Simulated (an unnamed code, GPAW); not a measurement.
Ta$_{3}$O$_{7}$F: GLLB-SC, run from Python

These are simulated results from GPAW 26.7.0, not measurements. The cell began as a database structure and was relaxed with r2SCAN in plane waves (unnamed code). It may be hypothetical. All runs are without spin polarisation.

The symmetry is Cmmm (No. 65, orthorhombic); conventional cell a = 6.442 Å, b = 10.710 Å, c = 3.843 Å, 12.05 Å³ an atom. Around Ta lie 6 O at 1.92–1.99 Å; around Ta lie 6 O at 1.93–2.07 Å and 1 F at 2.12 Å; around O lie 3 Ta at 1.99–2.07 Å; around O lie 2 Ta at 1.92 Å; around O lie 2 Ta at 1.93 Å; around F lie 2 Ta at 2.12 Å.

GLLB-SC is a model potential. Its fundamental gap is the Kohn-Sham gap plus a derivative discontinuity, which the script evaluates at the band edges among the listed k points. Its total energy isn't variational and serves nothing here.

Input script:

```python
import json
from ase import Atoms
from gpaw import GPAW, PW, FermiDirac

atoms = Atoms(['Ta', 'Ta', 'Ta', 'O', 'O', 'O', 'O', 'O', 'O', 'O', 'F'],
              cell=[[3.22122013, -5.3549505, 0.0], [3.22122013, 5.3549505, 0.0], [0.0, 0.0, 3.84295404]],
              scaled_positions=[[0.0, 0.0, 0.0], [0.69800084, 0.30199916, 0.0], [0.30199916, 0.69800084, 0.0], [0.337587548, 0.045054877, 0.0], [0.045054877, 0.337587548, 0.0], [0.0, 0.0, 0.5], [0.685282132, 0.314717868, 0.5], [0.314717868, 0.685282132, 0.5], [0.662412452, 0.954945123, 0.0], [0.954945123, 0.662412452, 0.0], [0.5, 0.5, 0.0]],
              pbc=True)
calc = GPAW(mode=PW(400), xc='GLLBSC', kpts={'size': (4, 4, 4), 'gamma': True},
            occupations=FermiDirac(0.02), maxiter=100, legacy_gpaw=True, txt='gpaw.txt')
atoms.calc = calc
res = {'energy': atoms.get_potential_energy(force_consistent=True)}
res['electrons'] = calc.get_number_of_electrons()
res['k'] = calc.get_ibz_k_points().tolist()
res['levels'] = [calc.get_eigenvalues(kpt=i).tolist() for i in range(len(res['k']))]
points = [[0.0, 0.0, 0.0], [-0.5, 0.5, 0.0], [-0.340463, 0.659537, 0.0], [0.340463, 0.340463, 0.0], [0.0, 0.0, 0.5], [0.340463, 0.340463, 0.5], [-0.340463, 0.659537, 0.5], [-0.5, 0.5, 0.5], [0.0, 0.5, 0.0]]
bands = calc.fixed_density(kpts=points, symmetry='off', nbands=round(res['electrons']) // 2 + 6, convergence={'bands': -2}, txt='bands.txt')
res['points'] = [bands.get_eigenvalues(kpt=i).tolist() for i in range(len(points))]
homo, lumo = bands.get_homo_lumo()
potential = calc.hamiltonian.xc.response.calculate_discontinuity_potential(homo, lumo)
res['discontinuity'] = bands.hamiltonian.xc.response.calculate_discontinuity(potential)
json.dump(res, open('results.json', 'w'))
print('free energy (eV):', round(res['energy'], 5))
```

Command: `python run.py`.

The log gpaw.txt, trimmed of paths, versions and times, then the last line on the terminal. An iter line gives the energy in eV and the logarithms of the changes of orbitals (plane waves alone) and density (c: converged):

```
___ ___ ___ _ _ _
 |   |   |_  | | | |

 | | | | | . | | | |

 |__ |  _|___|_____|  26.7.0
 |___|_|

Input parameters:
  kpts: {gamma: True,
         size: (4, 4, 4)}
  maxiter: 100
  mode: {ecut: 400.0,
         name: pw}
  occupations: {fixmagmom: False,
                name: fermi-dirac,
                width: 0.02}
  xc: GLLBSC

System changes: positions, numbers, cell, pbc, initial_charges, initial_magmoms

Initialize ...

species:
  Ta:
    name:    Tantalum
    Z:       73.0
    valence: 13
    core:    60
    charge:  0.0  # [|e|]
    compensation charges:
      type: gauss
      rc: 0.42  # [Å]
      lmax: 2
    cutoffs:
      filter: 2.36  # [Å]
      core: 3.32  # [Å]
    projectors
    | kind |    occ | energy [eV] | rcut [Å] |

    |------|--------|-------------|----------|

    |   5s |  2.000 |     -74.119 |    1.365 |

    |   6s |  2.000 |      -6.720 |    1.365 |

    |   5p |  6.000 |     -40.460 |    1.349 |

    |   6p |  0.000 |      -2.162 |    1.349 |

    |   5d |  3.000 |      -4.595 |    1.307 |

    |    d |        |      22.616 |    1.307 |

    Using partial waves for Ta as LCAO basis

  O:
    name:    Oxygen
    Z:       8.0
    valence: 6
    core:    2
    charge:  0.0  # [|e|]
    compensation charges:
      type: gauss
      rc: 0.21  # [Å]
      lmax: 2
    cutoffs:
      filter: 1.17  # [Å]
      core: 0.83  # [Å]
    projectors
    | kind |    occ | energy [eV] | rcut [Å] |

    |------|--------|-------------|----------|

    |   2s |  2.000 |     -28.986 |    0.688 |

    |   2p |  4.000 |     -13.358 |    0.598 |

    |    s |        |      -1.774 |    0.688 |

    |    p |        |      13.853 |    0.598 |

    |    d |        |       0.000 |    0.619 |

    Using partial waves for O as LCAO basis

  F:
    name:    Fluorine
    Z:       9.0
    valence: 7
    core:    2
    charge:  0.0  # [|e|]
    compensation charges:
      type: gauss
      rc: 0.20  # [Å]
      lmax: 2
    cutoffs:
      filter: 1.14  # [Å]
      core: 0.74  # [Å]
    projectors
    | kind |    occ | energy [eV] | rcut [Å] |

    |------|--------|-------------|----------|

    |   2s |  2.000 |     -36.122 |    0.635 |

    |   2p |  5.000 |     -16.598 |    0.635 |

    |    s |        |      -8.911 |    0.635 |

    |    p |        |      10.613 |    0.635 |

    |    d |        |       0.000 |    0.635 |

    Using partial waves for F as LCAO basis

Reference energy: -1289084.687626  # eV

Spin-paired calculation

Convergence criteria:
 Maximum [total energy] change in last 3 cyles: 0.0005 eV / valence electron
 Maximum integral of absolute [dens]ity change: 0.0001 electrons / valence electron
 Maximum integral of absolute [eigenst]ate change: 4e-08 eV^2 / valence electron
 Maximum number of scf [iter]ations: 100
 (Square brackets indicate name in SCF output, whereas a 'c' in
 the SCF output indicates the quantity has converged.)

Symmetries present (total): 8

  ( 1  0  0)  ( 1  0  0)  ( 0  1  0)  ( 0  1  0)  ( 0 -1  0)  ( 0 -1  0)
  ( 0  1  0)  ( 0  1  0)  ( 1  0  0)  ( 1  0  0)  (-1  0  0)  (-1  0  0)
  ( 0  0  1)  ( 0  0 -1)  ( 0  0  1)  ( 0  0 -1)  ( 0  0  1)  ( 0  0 -1)

  (-1  0  0)  (-1  0  0)
[... 7 lines left out ...]
   1:     0.00000000    0.00000000    0.25000000          2/64
   2:     0.00000000    0.00000000    0.50000000          1/64
   3:     0.25000000   -0.25000000    0.00000000          2/64
   4:     0.25000000   -0.25000000    0.25000000          4/64
   5:     0.25000000   -0.25000000    0.50000000          2/64
   6:     0.25000000    0.00000000    0.00000000          4/64
   7:     0.25000000    0.00000000    0.25000000          8/64
   8:     0.25000000    0.00000000    0.50000000          4/64
   9:     0.25000000    0.25000000    0.00000000          2/64
          ...
  20:     0.50000000    0.50000000    0.50000000          1/64

Wave functions: Plane wave expansion
  Cutoff energy: 400.000 eV
  Number of coefficients (min, max): 2391, 2436
  Pulay-stress correction: 0.000000 eV/Ang^3 (de/decut=0.000000)
  Using FFTW library
  ScaLapack parameters: grid=1x1, blocksize=None
  Wavefunction extrapolation:
    Improved wavefunction reuse through dual PAW basis

Occupation numbers: Fermi-Dirac:
  width: 0.0200  # eV

Eigensolver
   Davidson(niter=2)

Densities:
  Coarse grid: 30*30*18 grid
  Fine grid: 60*60*36 grid
  Total Charge: 0.000000

Density mixing:
  Method: separate
  Backend: msr1
  Linear mixing parameter: 0.05
  old densities: 10
  Width of damping distribution: 1.1
  Damping of long wavelength oscillations: 20

Hamiltonian:
  XC and Coulomb potentials evaluated on a 60*60*36 grid
  Using the GLLBSC Exchange-Correlation functional
  External potential:
    NoExternalPotential

XC parameters: GLLBSC functional being used consists of
  -----------------------------------------------------------------------
  | Weight | Module     | Description                                   |

  -----------------------------------------------------------------------
  |  1.000 | SCREENING  | GGA_X_PBE_SOL with 2 nearest neighbor stencil |

  |  1.000 | RESPONSE   | eps=0.0500 eV                                 |

  |  1.000 | XC         | GGA_C_PBE_SOL with 2 nearest neighbor stencil |

  -----------------------------------------------------------------------

Total number of cores used: 1

Number of atoms: 11
Number of atomic orbitals: 71
Number of bands in calculation: 57
Number of valence electrons: 88
Bands to converge: occupied

... initialized

Initializing position-dependent things.

Density initialized from atomic densities
Creating initial wave functions:
  57 bands from LCAO basis set
Positions:
   0 Ta     0.000000    0.000000    0.000000    ( 0.0000,  0.0000,  0.0000)
   1 Ta     3.221220   -2.120569    0.000000    ( 0.0000,  0.0000,  0.0000)
   2 Ta     3.221220    2.120569    0.000000    ( 0.0000,  0.0000,  0.0000)
   3 O      1.232575   -1.566498    0.000000    ( 0.0000,  0.0000,  0.0000)
   4 O      1.232575    1.566498    0.000000    ( 0.0000,  0.0000,  0.0000)
   5 O      0.000000    0.000000    1.921477    ( 0.0000,  0.0000,  0.0000)
   6 O      3.221220   -1.984353    1.921477    ( 0.0000,  0.0000,  0.0000)
   7 O      3.221220    1.984353    1.921477    ( 0.0000,  0.0000,  0.0000)
   8 O      5.209865    1.566498    0.000000    ( 0.0000,  0.0000,  0.0000)
   9 O      5.209865   -1.566498    0.000000    ( 0.0000,  0.0000,  0.0000)
  10 F      3.221220    0.000000    0.000000    ( 0.0000,  0.0000,  0.0000)

Unit cell:
           periodic     x           y           z      points  spacing
  1. axis:    yes    3.221220   -5.354951    0.000000    30     0.1840
  2. axis:    yes    3.221220    5.354951    0.000000    30     0.1840
  3. axis:    yes    0.000000    0.000000    3.842954    18     0.2135

  Lengths:   6.249140   6.249140   3.842954
  Angles:   90.000000  90.000000 117.942767

Effective grid spacing dv^(1/3) = 0.2015

iter:   1  -123.748820
iter:   2  -121.396184   -0.95  -0.86
iter:   3   -90.665109   +0.64  -0.87
iter:   4   -88.646886   -0.84  -0.91
iter:   5   -90.398906   -0.55  -1.31
iter:   6   -88.565324   -1.78  -1.63
iter:   7   -86.607222   -1.62  -1.66
iter:   8   -86.227133   -2.02  -2.43
iter:   9   -86.536745   -3.58  -2.52
iter:  10   -86.535730   -4.18  -3.27
iter:  11   -86.482325   -4.55  -3.31
iter:  12   -86.504929   -5.34  -3.32
iter:  13   -86.518171c  -4.86  -3.57
iter:  14   -86.517204c  -6.10  -4.21c
iter:  15   -86.514173c  -6.76  -4.39c
iter:  16   -86.513479c  -7.15  -5.13c
iter:  17   -86.514977c  -7.49c -5.06c

Converged after 17 iterations.

Energy contributions relative to reference atoms: (reference = -1289084.687626)

Kinetic:        +24.973417
Potential:      -28.434651
External:        +0.000000
XC:             -83.446994
Entropy (-ST):   -0.000000
Local:           +0.393252
SIC:             +0.000000
--------------------------
Free energy:    -86.514977
Extrapolated:   -86.514977

GLLBSC response reference energy: 2.36674 eV (from HOMO)

Showing only first 2 kpts
 Kpt  Band  Eigenvalues  Occupancy
  0    42      1.86396    2.00000
  0    43      1.97054    2.00000
  0    44      6.47989    0.00000
  0    45      6.79199    0.00000

  1    42      1.93965    2.00000
  1    43      1.94841    2.00000
  1    44      7.24805    0.00000
  1    45      7.69148    0.00000

Fermi level: 5.49215

Gap: 3.614 eV
Transition (v -> c):
  (s=0, k=20, n=43, [0.50, 0.50, 0.50]) -> (s=0, k=12, n=44, [0.50, 0.00, 0.00])
Direct/indirect transitions are different
Direct gap: 4.183 eV
Transition at: (s=0, k=12, n=43, [0.50, 0.00, 0.00])

free energy (eV): -86.51498
```

The gap in the log is over the mesh alone; results.json adds the listed points. GLLB-SC gives a gap of 4.59 eV (3.614 eV Kohn-Sham over the listed points plus 0.973 eV discontinuity). On the same cell, plane-wave PBE (unnamed code, 6×6×6 k points and the special points) gives a gap of 2.37 eV and r2SCAN a gap of 2.79 eV; on shared hosts these took about 35 and 76 core-seconds on the 11-atom cell. Spin-orbit coupling, left out in all these runs, can cut or reorder the gap by tenths of an eV, up to about 1 eV with Pb or Bi.

No spin-orbit coupling is included; it can move band edges with weight on the heavy atoms by tenths of an eV.
